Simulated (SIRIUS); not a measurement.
The system is SnSeS.

```
CELL_PARAMETERS angstrom
3.76020 0.00000 0.00000
-1.88010 3.25643 0.00000
0.00000 0.00000 6.36403
ATOMIC_POSITIONS crystal
Sn 0.33333 0.66667 0.00765
Se 0.00000 0.00000 0.75771
S 0.66667 0.33333 0.23464
```

The cell comes from a database or a generator and needn't be the stable form of this composition.

Base run:

| Quantity | Value |
| --- | --- |
| Program | SIRIUS 7.12.0 |
| Functional | LDA |
| Potentials or basis | all-electron FP-LAPW |
| Cutoff | 167 eV |
| Basis | apw+lo standard |
| k mesh | 8 × 8 × 4 |
| Occupations | fermi-dirac, width 0.05 eV |
| Spin | no spin polarisation |

Its results: band gap on the k mesh 0.85 eV, indirect (least direct gap 1.18 eV); largest force 0.087 eV/Å.

Problem. The run is repeated on the same cell with these changes: functional from LDA to PBEsol. What comes out?

Solution. Band gap on the k mesh 0.93 eV, indirect (least direct gap 1.32 eV); largest force 0.052 eV/Å.

Caveats: spin-orbit coupling is left out, which moves the levels of the heavy elements.

Wall time of the runs with 3 atoms in the input: LDA band structure, 2.7 min; PBEsol band structure, 2.8 min. They ran on one thread of Arm Neoverse V2. The times give a sense of scale, and aren't a controlled comparison. The hosts were shared with other jobs, which can slow a run.
